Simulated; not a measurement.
Which start gave this state of FeSe2?

FeSe2 is taken in the coordinates of a database entry, unrelaxed (space group Pnnm), 6 atoms in the cell. Forces or pressure are large there, so the entry is far from the computed equilibrium and may be faulty or of a sample under other conditions, or the chosen U doesn't suit it. Source: COD entry 1011007; the sample's temperature and pressure aren't taken into account, and it need not be the stable phase.

```
Fe Se
1.0
     4.79100    0.00000    0.00000
     0.00000    5.71500    0.00000
     0.00000    0.00000    3.57500
Fe Se
2 4
Direct
  0.00000 0.00000 0.00000
  0.50000 0.50000 0.50000
  0.21000 0.37000 0.00000
  0.29000 0.87000 0.50000
  0.79000 0.63000 0.00000
  0.71000 0.13000 0.50000
```

Numbers behind element symbols give the atom's place in this list.

Method: DFT, PBE+U, PAW, plane waves, scalar-relativistic (development build ahead of 0.2.0).

| Setting | Value |
| --- | --- |
| Hubbard term (Dudarev form) | U − J = 5.3 eV on Fe d, on Löwdin-orthonormalised all-electron atomic orbitals |
| Plane-wave cutoff | 420 eV |
| k-point mesh | 5×4×6 (Γ-centred) |
| Occupations | Fermi–Dirac smearing, 0.1 eV |

Moments by site are taken inside atomic spheres; the rest lies between them.

A static U favours moments and orbital order; the result depends on U and need not be the measured state.

The mesh is too coarse to rank close states of a metal with certainty: differences of some tens of meV/atom may change, at times in sign.

In a plain SCF nothing is tried after convergence. Ends within 0.2 meV/atom and 0.1 μB count as one state.

One run gave this history:

```tsv
iteration	Harris–Foulkes energy + 30834 (eV)	largest residual (eV)	M (μB)	absolute moment (μB)
1	0.8440	3.58e+01	0.00	5.03
2	3.3034	2.03e+00	0.00	7.09
3	3.5285	1.48e+00	0.00	6.78
4	3.4103	1.18e+00	0.00	6.70
5	2.7359	2.79e-01	0.00	6.62
6	2.6514	2.08e-02	0.00	6.54
8	2.5648	1.35e-02	0.00	6.74
10	2.5077	1.73e-03	0.00	6.78
12	2.5053	6.65e-04	0.00	6.79
13	2.5051	3.21e-04	0.00	6.78
15	2.5048	8.87e-05	0.00	6.78
17	2.5046	3.78e-06	0.00	6.78
19	2.5044	1.53e-06	0.00	6.78
20	2.5042	7.79e-07	0.00	6.78
22	2.5042	2.90e-07	0.00	6.78
24	2.5042	5.75e-09	0.00	6.78
```

It ended antiferromagnetic, site moments Fe1 3.03, Fe2 -3.03 μB, total 0.00 μB per cell, no gap on the k-mesh.

Task: These set-ups ended in different states. Which one gave the run above?
A. opposed moments +-, plain SCF [Fe1 4.00, Fe2 -4.00 μB]
B. a moment on one site alone, plain SCF [Fe2 4.00 μB]
C. no spin polarisation
D. usual moments times 0.5, signs ++, plain SCF [Fe1 2.00, Fe2 2.00 μB]

Result: A. The others ended as follows, with energies against this run: “no spin polarisation” non-magnetic (no spin polarisation), -19.2 meV/atom; “usual moments times 0.5, signs ++, plain SCF” ferromagnetic with opposed moments on main-group atoms, -58.2 meV/atom; “a moment on one site alone, plain SCF” magnetic with very unequal moments on like atoms, -19.9 meV/atom.

Run times: 4 timed runs behind this (inputs of 6 atoms) took 11 to 52 s of wall time each, on 2 threads (processor not recorded).
